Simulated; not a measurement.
# HfC: the effect of functional

The system is HfC.

```
Hf C
1.0
     3.34287    0.00000    0.00000
    -1.67143    2.89501    0.00000
     0.00000    0.00000    5.20271
Hf C
2 2
Direct
  0.33333 0.66667 0.25000
  0.66667 0.33333 0.75000
  0.00000 0.00000 0.50000
  0.00000 0.00000 0.00000
```

The cell comes from a database or a generator and needn't be the stable form of this composition.

Alike in all runs:

| Item | Value |
| --- | --- |
| Program | unnamed code |
| Task | band structure |
| Potentials or basis | all-electron LAPW, scalar-relativistic |
| Cutoff | 278 eV (chosen from the basis error) |
| Basis error allowed | 0.002 eV/atom |
| k mesh | 9 × 9 × 5 |
| Occupations | fermi-dirac, width 0.05 eV |
| Spin | no spin polarisation |

| functional | pressure (GPa) |
| --- | --- |
| PBEsol | -7.3 |
| LDA | ? |
| r2SCAN | -2.7 |

**Question.** What does the run with functional LDA give?

**Answer.** Pressure -12.5 GPa.

Wall-clock times with 4 atoms in the input: PBEsol band structure, 18 s; LDA band structure, 19 s; r2SCAN band structure, 22 s. They ran on 2 threads of Arm Neoverse V2. Each time covers all that its run computed. The hosts were shared, so the times are rough. The program was a development build.
